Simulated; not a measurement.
**V: other elements on the same sites**

Theory: DFT PBEsol, scalar-relativistic, plane waves, PAW. Settings: 420 eV cutoff, 18×18×18 k-mesh, Gaussian smearing of 0.10 eV, no spin polarisation.

The relaxed crystal:

```xyz
1
Lattice="0.0000 1.8846 1.8846 1.8846 0.0000 1.8846 1.8846 1.8846 0.0000" Properties=species:S:1:pos:R:3 pbc="T T T"
V     0.0000    0.0000    0.0000
```

Each substitution replaces an element on all its sites; cell and atoms are then relaxed within the symmetry of the start. The crystals needn't be the stable forms of their compositions. Lengths are those of the primitive cell. Mesh and smearing follow each crystal's size and gap, and all runs are without spin polarisation.

Spin-orbit coupling is left out, which matters for the bands and energies of heavy elements.

Problem. Give the relaxed structure after V→Y.

Solution.
```xyz
1
Lattice="0.0000 2.4870 2.4870 2.4870 0.0000 2.4870 2.4870 2.4870 0.0000" Properties=species:S:1:pos:R:3 pbc="T T T"
Y     0.0000    0.0000    0.0000
```
The structure is cubic, space group Fm-3m (No. 225). Conventional cell: a = 4.974 Å, b = 4.974 Å, c = 4.974 Å, α = 90.00°, β = 90.00°, γ = 90.00°. Around Y (site symmetry m-3m) lie 12 Y at 3.52 Å.

Problem. Give the relaxed structure after V→Ti.

Solution.
```xyz
1
Lattice="0.0000 2.0285 2.0285 2.0285 0.0000 2.0285 2.0285 2.0285 0.0000" Properties=species:S:1:pos:R:3 pbc="T T T"
Ti    0.0000    0.0000    0.0000
```
It takes space group Fm-3m (No. 225, cubic). The conventional cell has a = 4.057 Å, b = 4.057 Å, c = 4.057 Å, α = 90.00°, β = 90.00°, γ = 90.00°. Ti (site symmetry m-3m) is surrounded by 12 Ti at 2.87 Å.

Timing: 7 of the runs behind this (PBEsol cell relaxation) took 4.2 to 9.4 s of wall time each (median 7.8 s), on one thread (processor not recorded). The program was a development build.
